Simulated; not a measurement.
## Energy ranking of CuI structures

These are results of DFT PBE, scalar-relativistic, plane waves, PAW, not measurements. All cells share a 420 eV cutoff and Γ-centred k meshes spaced at most 0.3 Å⁻¹ (0.19 for metals, 2π included).

All energies are static (0 K, no zero-point motion). The comparison covers the computed candidates alone. The k mesh leaves about 4 meV/atom of noise in metals. Weakly bound directions are ill-defined at this level, which has no dispersion term (CuI P-3m1, CuI P6_3/mmc). Spin–orbit coupling is left out. No run is spin-polarised.

```
#                started from         space group  atoms  V (Å³/atom)  ΔE (meV/atom)  gap on mesh (eV)
1               database cell     P-3m1 (No. 164)      4         30.2              0              1.68
2               database cell     F-43m (No. 216)      2         28.1              8              1.10
3               database cell    P6_3mc (No. 186)      4         28.1             11              1.14
4  hexagonal BN type, changed  P6_3/mmc (No. 194)      4         34.2             83              1.15
5               database cell      R-3m (No. 166)      4         29.4            256              0.00
```

The lowest structure: Space group P-3m1 (No. 164), trigonal, a = 4.177 Å, c = 7.997 Å. Cu is coordinated by 4 I at 2.61–2.70 Å and 3 Cu at 2.79 Å; I is coordinated by 4 Cu at 2.61–2.70 Å. Its energy against the elements is -0.138 eV/atom. Formation energies are uncorrected and refer to the lowest elemental structures computed at the same level.

```cif
data_structure
_symmetry_space_group_name_H-M 'P-3m1'
_symmetry_Int_Tables_number 164
_cell_length_a 4.1772
_cell_length_b 4.1772
_cell_length_c 7.9968
_cell_angle_alpha 90.000
_cell_angle_beta 90.000
_cell_angle_gamma 120.000
_cell_volume 120.84
loop_
_atom_site_label
_atom_site_type_symbol
_atom_site_symmetry_multiplicity
_atom_site_Wyckoff_symbol
_atom_site_fract_x
_atom_site_fract_y
_atom_site_fract_z
_atom_site_occupancy
Cu1 Cu 2 d 0.66667 0.33333 0.58726 1
I1 I 2 d 0.33333 0.66667 0.73861 1
```

The second: Space group F-43m (No. 216), cubic, a = 6.078 Å. Cu is coordinated by 4 I at 2.63 Å; around I lie 4 Cu at 2.63 Å.

Run times: 15 of the runs behind this needed 4.4 s to 6 min of wall time each (median 35 s), on 1 to 4 threads of various AMD EPYC, Arm Neoverse and Intel Xeon processors (where recorded). Launch command of the longest: `dft run input.yaml --threads 2 --pin off --max-ram 5120MiB --backend cpu --events-out ev --progress --plain --runs-dir out`. Some hosts were shared, and the program was a development build.
